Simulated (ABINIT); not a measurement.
# BiTeBr (P3m1) in ABINIT: settings compared

The runs below take BiTeBr through band structure, with PBEsol, LDA, r2SCAN.

Program: ABINIT 10.8.3 (patched build). These are calculated values, not measurements. Logs are shortened: lines on timing, memory, paths and dates and some standing lists are left out, and cuts for length are marked. The log counts tension as positive stress, the text compression.

**What was measured.**

“Strongly spin-orbit coupled two-dimensional electron gas emerging near the surface of polar semiconductors”, 2012, arxiv:1212.1552 quotes, for a bulk crystal of BiTeBr: band gap 0.6 eV (optical).

The results are compared with them further down.

### Step 1. The structure

The structure is trigonal, space group P3m1 (No. 156). The conventional cell has a = 4.310 Å, b = 4.310 Å, c = 6.808 Å, α = 90.00°, β = 90.00°, γ = 120.00°. Bi (site symmetry 3m) has 3 Te at 3.03 Å and 3 Br at 3.11 Å as nearest neighbours. Around Te (site symmetry 3m) lie 3 Bi at 3.03 Å. Around Br (site symmetry 3m) lie 3 Bi at 3.11 Å.

The cell is a database's computed one.

### Step 2. Band structure, PBEsol

run.abi reads:

```
# Datasets: ground state, then fixed potential
ndtset 2

# Pseudopotentials
pp_dirpath "./"
pseudos "Bi.upf, Te.upf, Br.upf"

# Structure
acell 8.1440112344 8.1440112344 12.8648269044
rprim
     1.0000000000     0.0000000000     0.0000000000
    -0.5000000000     0.8660254038     0.0000000000
     0.0000000000     0.0000000000     1.0000000000
ntypat 3
znucl 83 52 35
natom 3
typat 1 2 3
xred
     0.0000000000     0.0000000000     0.0061479500
     0.3333333333     0.6666666667     0.2609319900
     0.6666666667     0.3333333333     0.7329200600

# Plane-wave basis
ecut 1088.455450 eV

# Exchange and correlation
ixc -116133

# Bands and occupations
occopt 3
tsmear 0.05 eV

# SCF cycle
nstep 100

# Output
iomode 3
prtwf 0
prteig 0
prtebands 0
enunit 1
prtden1 1

# Dataset 1
kptopt1 1
ngkpt1 7 7 4
nshiftk1 1
shiftk1 0.0 0.0 0.0
nband1 23
tolvrs1 1.0e-10

# Dataset 2: bands along G-M-K-G-A-L-H-A
iscf2 -2
getden2 1
nband2 29
nbdbuf2 4
tolwfr2 1.0e-11
kptopt2 -7
ndivsm2 6
prteig2 1
kptbounds2
     0.0000000000     0.0000000000     0.0000000000
     0.5000000000     0.0000000000     0.0000000000
     0.3333333333     0.3333333333     0.0000000000
     0.0000000000     0.0000000000     0.0000000000
     0.0000000000     0.0000000000     0.5000000000
     0.5000000000     0.0000000000     0.5000000000
     0.3333333333     0.3333333333     0.5000000000
     0.0000000000     0.0000000000     0.5000000000
```

Potentials or basis: PseudoDojo NC SR PBEsol v0.4.1 standard.

The run is started by

```
mpirun --bind-to none -np 4 abinit run.abi > log 2>&1
```

run.abo:

```text
.Version 10.8.3 of ABINIT
 DATASET    1 : space group P3 m 1 (#156); Bravais hP (primitive hexag.)
================================================================================
 Values of the parameters that define the memory need for DATASET  1.
     intxc =       0    ionmov =       0      iscf =       7    lmnmax =       6
     lnmax =       6     mgfft =      75  mpssoang =       3    mqgrid =    3663
     natom =       3  nloc_mem =       1    nspden =       1   nspinor =       1
    nsppol =       1      nsym =       6    n1xccc =    2501    ntypat =       3
    occopt =       3   xclevel =       2
       mpw =        8950          nfft =      172800          nkpt =          28
================================================================================
================================================================================

 DATASET    2 : space group P3 m 1 (#156); Bravais hP (primitive hexag.)
================================================================================
 Values of the parameters that define the memory need for DATASET  2.
     intxc =       0    ionmov =       0      iscf =      -2    lmnmax =       6
     lnmax =       6     mgfft =      75  mpssoang =       3    mqgrid =    3663
     natom =       3  nloc_mem =       1    nspden =       1   nspinor =       1
    nsppol =       1      nsym =       6    n1xccc =    2501    ntypat =       3
    occopt =       3   xclevel =       2
       mpw =        8977          nfft =      172800          nkpt =          67
================================================================================
================================================================================

--------------------------------------------------------------------------------
------------- Echo of variables that govern the present computation ------------
--------------------------------------------------------------------------------
 -outvars: echo values of preprocessed input variables --------
            acell      8.1440112344E+00  8.1440112344E+00  1.2864826904E+01 Bohr
              amu      2.08980370E+02  1.27600000E+02  7.99040000E+01
             ecut      4.00000000E+01 Hartree
           enunit           1
           getden1          0
           getden2          1
             iscf1          7
             iscf2         -2
                       outvar_i_n : Printing only first  50 k-points.
              ixc     -116133
           jdtset        1    2
                       outvar_i_n : Printing only first  50 k-points.
           kptopt1          1
           kptopt2         -7
         kptrlatt        7    0    0      0    7    0      0    0    4
          kptrlen1     5.14593076E+01
          kptrlen2     3.00000000E+01
            natom           3
            nband1         23
            nband2         29
           nbdbuf1          0
           nbdbuf2          4
           ndtset           2
           ndivsm1          0
           ndivsm2          6
            ngfft          48      48      75
             nkpt1         28
             nkpt2         67
            nstep         100
             nsym           6
           ntypat           3
           occopt           3
        prtebands           0
           prteig1          0
           prteig2          1
            prtwf           0
            rprim      1.0000000000E+00  0.0000000000E+00  0.0000000000E+00
                      -5.0000000000E-01  8.6602540380E-01  0.0000000000E+00
                       0.0000000000E+00  0.0000000000E+00  1.0000000000E+00
           shiftk1     0.00000000E+00  0.00000000E+00  0.00000000E+00
           shiftk2     5.00000000E-01  5.00000000E-01  5.00000000E-01
          spgroup         156
           tolvrs1     1.00000000E-10
           tolvrs2     0.00000000E+00
           tolwfr1     0.00000000E+00
           tolwfr2     1.00000000E-11
           tsmear      1.83746611E-03 Hartree
            typat      1  2  3
                       outvars : Printing only first  50 k-points.
           xangst      0.0000000000E+00  0.0000000000E+00  4.1853849340E-02
                      -7.9744084441E-17  2.4881632392E+00  1.7763658126E+00
                       2.1548125738E+00  1.2440816196E+00  4.9895535535E+00
            xcart      0.0000000000E+00  0.0000000000E+00  7.9092312567E-02
                      -1.5069447975E-16  4.7019470785E+00  3.3568448852E+00
                       4.0720056172E+00  2.3509735393E+00  9.4288897067E+00
             xred      0.0000000000E+00  0.0000000000E+00  6.1479500000E-03
                       3.3333333333E-01  6.6666666667E-01  2.6093199000E-01
[... 202 lines left out ...]
--------------------------------------------------------------------------------

================================================================================
 Non-SCF case, kpt    1 (  0.00000  0.00000  0.00000), residuals and eigenvalues=
  3.07E-12  3.92E-12  4.39E-12  2.90E-12  4.99E-12  7.99E-12  7.46E-12  3.02E-12
  6.28E-12  2.99E-12  5.74E-12  1.00E-11  1.45E-12  3.09E-12  4.67E-12  6.15E-12
  7.98E-12  4.93E-12  3.94E-12  7.21E-12  3.54E-12  4.99E-12  9.87E-12  9.17E-12
  4.10E-12  5.51E-11  5.45E-10  6.00E-07  1.47E-05
 -1.2339E+00 -1.2339E+00 -1.2332E+00 -1.2332E+00 -1.2329E+00 -7.4109E-01
 -7.4109E-01 -7.4070E-01 -7.4052E-01 -7.4052E-01 -4.4288E-01 -3.5175E-01
 -2.2122E-01  1.4762E-02  1.9814E-02  1.9814E-02  5.7502E-02  6.4187E-02
  6.4187E-02  1.4214E-01  1.7310E-01  1.7310E-01  3.1240E-01  3.4945E-01
  3.6936E-01  3.7187E-01  3.7187E-01  4.1673E-01  4.1676E-01
 Non-SCF case, kpt    2 (  0.04545  0.00000  0.00000), residuals and eigenvalues=
  2.22E-12  4.38E-12  2.81E-12  5.55E-12  3.70E-12  2.75E-12  3.51E-12  9.67E-12
  7.55E-12  8.42E-12  8.17E-12  4.62E-12  6.30E-12  4.97E-12  3.19E-12  6.67E-12
  3.07E-12  9.72E-12  5.45E-12  9.53E-12  9.03E-12  4.12E-12  4.28E-12  3.46E-12
[... 642 lines left out ...]
 -7.4107E-01 -7.4069E-01 -7.4052E-01 -7.4052E-01 -4.4168E-01 -3.5500E-01
 -2.1483E-01 -5.4403E-03  1.7932E-02  1.8457E-02  5.9426E-02  6.6360E-02
  8.4649E-02  1.3266E-01  1.6802E-01  1.6819E-01  3.1422E-01  3.4558E-01
  3.5622E-01  3.7000E-01  3.8908E-01  4.1966E-01  4.6489E-01
 Non-SCF case, kpt   67 (  0.00000  0.00000  0.50000), residuals and eigenvalues=
  4.26E-12  5.51E-12  1.72E-12  1.52E-12  4.57E-12  3.10E-12  2.30E-12  6.78E-12
  3.27E-12  2.87E-12  3.69E-12  2.48E-12  8.43E-12  5.40E-12  2.54E-12  6.12E-12
  4.28E-12  4.92E-12  5.64E-12  4.66E-12  2.49E-12  4.07E-12  2.53E-12  7.17E-12
  6.89E-12  9.38E-12  8.51E-12  3.40E-08  1.18E-06
 -1.2339E+00 -1.2339E+00 -1.2332E+00 -1.2332E+00 -1.2329E+00 -7.4109E-01
 -7.4109E-01 -7.4070E-01 -7.4052E-01 -7.4052E-01 -4.4191E-01 -3.5552E-01
 -2.1427E-01 -5.5443E-03  1.9101E-02  1.9101E-02  6.7356E-02  6.7356E-02
  8.2922E-02  1.2758E-01  1.6649E-01  1.6649E-01  3.1255E-01  3.5502E-01
  3.5502E-01  3.6749E-01  3.8215E-01  4.2207E-01  4.6575E-01

--- !ResultsGS
iteration_state: {dtset: 2, }
comment   : Summary of ground state results
lattice_vectors:
- [  8.1440112,   0.0000000,   0.0000000, ]
- [ -4.0720056,   7.0529206,   0.0000000, ]
- [  0.0000000,   0.0000000,  12.8648269, ]
lattice_lengths: [   8.14401,    8.14401,   12.86483, ]
lattice_angles: [ 90.000,  90.000, 120.000, ] # degrees, (23, 13, 12)
lattice_volume:   7.3894363E+02
convergence: {deltae:  0.000E+00, res2:  0.000E+00, residm:  9.998E-12, diffor:  0.000E+00, }
etotal    :  -2.02374263E+02
entropy   :   0.00000000E+00
fermie    :   1.06473568E-01
cartesian_stress_tensor: null
pressure_GPa: null
xred      :
- [  0.0000E+00,   0.0000E+00,   6.1480E-03, Bi]
- [  3.3333E-01,   6.6667E-01,   2.6093E-01, Te]
- [  6.6667E-01,   3.3333E-01,   7.3292E-01, Br]
cartesian_forces: null
force_length_stats: {min: null, max: null, mean: null, }
...

 Integrated electronic density in atomic spheres:
 ------------------------------------------------
 Atom  Sphere_radius  Integrated_density
    1        2.00000         10.68267972
    2        2.00000         11.91765938
    3        2.00000          4.18170162
================================================================================

 ----iterations are completed or convergence reached----

 Mean square residual over all n,k,spin=   51.038E-13; max=  99.979E-13
 reduced coordinates (array xred) for    3 atoms
       0.000000000000      0.000000000000      0.006147950000
       0.333333333333      0.666666666667      0.260931990000
       0.666666666667      0.333333333333      0.732920060000

 cartesian coordinates (angstrom) at end:
    1      0.00000000000000     0.00000000000000     0.04185384933963
    2     -0.00000000000000     2.48816323915189     1.77636581256349
    3      2.15481257382940     1.24408161957595     4.98955355349868
 length scales=  8.144011234400  8.144011234400 12.864826904400 bohr
              =  4.309625147659  4.309625147659  6.807773215402 angstroms
 Eigenvalues (   eV  ) for nkpt=  67  k points:
 kpt#   1, nband= 29, wtk=  1.00000, kpt=  0.0000  0.0000  0.0000 (reduced coord)
 -33.57723  -33.57723  -33.55829  -33.55829  -33.55018  -20.16596  -20.16596  -20.15542
 -20.15046  -20.15046  -12.05145   -9.57157   -6.01984    0.40168    0.53916    0.53916
   1.56472    1.74661    1.74661    3.86777    4.71026    4.71026    8.50090    9.50914
  10.05090   10.11918   10.11918   11.33990   11.34066
 kpt#   2, nband= 29, wtk=  1.00000, kpt=  0.0455  0.0000  0.0000 (reduced coord)
 -33.57723  -33.57720  -33.55829  -33.55829  -33.55016  -20.16611  -20.16563  -20.15524
 -20.15068  -20.15049  -12.04442   -9.55840   -6.02959    0.23941    0.51434    0.55882
   1.61054    1.73162    1.73780    3.96301    4.65286    4.73730    8.62111    9.36563
   9.78915   10.12404   10.38757   11.31971   11.39476
 kpt#   3, nband= 29, wtk=  1.00000, kpt=  0.0909  0.0000  0.0000 (reduced coord)
 -33.57722  -33.57711  -33.55832  -33.55829  -33.55012  -20.16659  -20.16469  -20.15469
 -20.15129  -20.15057  -12.02380   -9.51904   -6.05991   -0.04497    0.44396    0.46860
   1.58807    1.71260    1.82703    4.15960    4.56350    4.81187    8.90712    9.03029
   9.66170   10.14302   10.46022   11.33387   11.56887
 kpt#   4, nband= 29, wtk=  1.00000, kpt=  0.1364  0.0000  0.0000 (reduced coord)
 -33.57721  -33.57697  -33.55836  -33.55830  -33.55004  -20.16744  -20.16322  -20.15387
[... 304 lines left out ...]
 -33.57722  -33.57712  -33.55832  -33.55829  -33.55012  -20.16652  -20.16478  -20.15470
 -20.15125  -20.15057  -12.00017   -9.61841   -5.89118   -0.14498    0.40025    0.43901
   1.24283    1.72095    2.29839    3.89889    4.68785    4.73543    8.66197    9.02030
   9.78892   10.14983   10.71070   11.51908   12.44530
 kpt#  66, nband= 29, wtk=  1.00000, kpt=  0.0256  0.0256  0.5000 (reduced coord)
 -33.57723  -33.57720  -33.55829  -33.55829  -33.55016  -20.16610  -20.16565  -20.15522
 -20.15067  -20.15049  -12.01871   -9.66011   -5.84571   -0.14804    0.48796    0.50224
   1.61708    1.80576    2.30341    3.60988    4.57196    4.57676    8.55027    9.40369
   9.69319   10.06831   10.58732   11.41964   12.65017
 kpt#  67, nband= 29, wtk=  1.00000, kpt=  0.0000  0.0000  0.5000 (reduced coord)
 -33.57723  -33.57723  -33.55829  -33.55829  -33.55018  -20.16596  -20.16596  -20.15540
 -20.15047  -20.15047  -12.02502   -9.67407   -5.83061   -0.15087    0.51977    0.51977
   1.83285    1.83285    2.25643    3.47176    4.53031    4.53031    8.50499    9.66069
   9.66069    9.99992   10.39891   11.48519   12.67377

== END DATASET(S) ==============================================================
================================================================================

 -outvars: echo values of variables after computation  --------
            acell      8.1440112344E+00  8.1440112344E+00  1.2864826904E+01 Bohr
           etotal1    -2.0237426264E+02
            fcart1     8.8167698387E-29  5.0903644397E-29 -1.1138729698E-03
                       8.8167698387E-29  5.0903644397E-29 -1.0449465611E-03
                      -1.7633539677E-28 -1.0180728879E-28  2.1588195308E-03
            rprim      1.0000000000E+00  0.0000000000E+00  0.0000000000E+00
                      -5.0000000000E-01  8.6602540380E-01  0.0000000000E+00
                       0.0000000000E+00  0.0000000000E+00  1.0000000000E+00
           strten1     3.5092078397E-05  3.5092078169E-05  3.2372373766E-05
                       0.0000000000E+00  0.0000000000E+00  0.0000000000E+00
           xangst      0.0000000000E+00  0.0000000000E+00  4.1853849340E-02
                      -7.9744084441E-17  2.4881632392E+00  1.7763658126E+00
                       2.1548125738E+00  1.2440816196E+00  4.9895535535E+00
             xred      0.0000000000E+00  0.0000000000E+00  6.1479500000E-03
                       3.3333333333E-01  6.6666666667E-01  2.6093199000E-01
                       6.6666666667E-01  3.3333333333E-01  7.3292006000E-01
 Calculation completed.
```

Run time: 1.7 min. Hardware: 4 MPI ranks of Intel Xeon 6975P-C (Granite Rapids), shared host; peak memory 0.64 GiB.

What came out:

- Free energy: -5506.8842 eV
- Pressure: -1.0 GPa
- Largest force: 0.111 eV/Å
- Band gap on the k mesh: 1.22 eV, direct
- Band gap along the path: 1.17 eV, indirect (least direct gap 1.22 eV)
- Valence electrons inside the program's atomic spheres: Bi 10.68; Te 11.92; Br 4.18

Forces in eV/Å, atoms in the order of the input:
```
Bi   0.000  0.000 -0.057
Te   0.000  0.000 -0.054
Br   0.000  0.000  0.111
```

Levels at the corners of the path, in eV from the valence-band top:
```csv
point,band 17,band 18,band 19,band 20,band 21,band 22
Γ,-0.74,-0.56,-0.56,1.56,2.41,2.41
M,-1.94,-0.93,-0.61,1.94,3.03,3.97
K,-2.04,-1.65,-1.05,3.28,3.93,3.96
Γ,-0.74,-0.56,-0.56,1.56,2.41,2.41
A,-0.47,-0.47,-0.05,1.17,2.23,2.23
L,-1.50,-1.23,-1.08,2.55,2.88,3.45
H,-1.22,-0.81,-0.48,2.24,3.10,3.50
A,-0.47,-0.47,-0.05,1.17,2.23,2.23
```

Caveat: spin-orbit coupling is left out, which as a rule narrows the gap of such compounds by several tenths of an eV; this functional lacks dispersion, which binds the layers, so the pressure and a relaxed spacing across them are unreliable.

(Part 1 of 2 ends here.)
